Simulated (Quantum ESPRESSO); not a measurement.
# CaMn2As2 under changes of volume

One of the cells (19.390 Å³/atom); the others are scaled copies at fixed shape and fractional positions:

```
As Mn Ca
1.0
     4.00034    0.00000    0.00000
    -2.00017    3.46439    0.00000
     0.00000    0.00000    6.99554
As Mn Ca
2 2 1
Cartesian
  0.0000 2.3096 1.8951
  2.0002 1.1548 5.1004
  2.0002 1.1548 2.6872
  0.0000 2.3096 4.3083
  0.0000 0.0000 0.0000
```

The cell is a database's computed one.

- Program: Quantum ESPRESSO 7.5
- Functional: LDA
- Potentials or basis: GBRV 1.5 LDA
- Cutoff: 612 eV
- Density cutoff: 4898 eV
- k mesh: 7 × 7 × 3
- Occupations: fermi-dirac, width 0.05 eV
- Spin: collinear spin, ferromagnetic start
- Starting moments: [0.0, 0.0, 4.0, 4.0, 0.0] μB

```csv
volume (Å³/atom),energy over the lowest point (meV/atom),pressure (GPa),moment (μB per cell)
18.226,0.00,-4.6,4.18
18.614,12.63,-6.1,4.36
19.002,28.79,-7.5,4.53
19.390,47.97,-8.6,4.69
19.778,69.90,-9.6,4.85
20.165,94.28,-10.4,5.03
20.553,?,?,?
```

Problem. What does the run at 20.553 Å³/atom give?

Solution. Energy over the lowest point 120.41 meV/atom; pressure -11.0 GPa; moment 5.27 μB per cell.

Worked out: A Birch-Murnaghan fit of order 3 (a polynomial in V^(-2/3)) to the other rows has no minimum within the range. It gives 120.89 meV/atom at 20.553 Å³/atom, against the run's 120.41, and -dE/dV = -11.4 GPa, against -11.0. A straight line through the other rows of the moment, of slope 0.433 μB per Å³/atom, extrapolates to 5.19 μB, against the run's 5.27.

Energies are extrapolated to zero smearing.

Caveats: only a ferromagnetic start was run, and an antiferromagnetic order may lie lower in energy.

Timing: 7 timed runs behind this (LDA single point; inputs of 5 atoms) took 77 s to 1.7 min of wall time each (median 96 s), on 2 MPI ranks of Arm Neoverse V1. Launch command: `OMP_NUM_THREADS=1 mpirun -n 2 pw.x -nk 2 -in pw.in > pw.out`. The hosts were shared, so the times are rough.
